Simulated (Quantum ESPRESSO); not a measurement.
**Hf: equation of state with PBE+D3(BJ)**

Hf:

```
Hf
1.0
    -1.80500    1.80500    1.80500
     1.80500   -1.80500    1.80500
     1.80500    1.80500   -1.80500
Hf
1
Direct
  0.00000 0.00000 0.00000
```

This isn't the form of Hf at room conditions, which is hcp.

```yaml
Program: Quantum ESPRESSO 7.5
Task: equation of state
Functional: PBE
Dispersion: D3(BJ)
Potentials_or_basis: PseudoDojo 0.4.1 SR PBE standard
Cutoff: 789 eV
Density_cutoff: 3157 eV
k_mesh: 10 × 10 × 10
Occupations: fermi-dirac, width 0.05 eV
Spin: no spin polarisation
```

```
Equilibrium volume : 21.73 Å³/atom (rough: see the caveat)
Bulk modulus       : 109 GPa (rough)
```

Energy against volume, from the lowest point:
| volume (Å³/atom) | energy (meV/atom) |
| --- | --- |
| 22.112 | 0.00 |
| 22.582 | 8.49 |
| 23.052 | 22.73 |
| 23.523 | 42.22 |
| 23.993 | 66.45 |
| 24.464 | 94.98 |
| 24.934 | 127.39 |

All runs of the series together: 55 s on 1 thread of Arm Neoverse V2 (shared host).

Caveat: the minimum lies near or beyond the end of the volumes run. Spin-orbit coupling is left out, which matters for the levels of Hf.
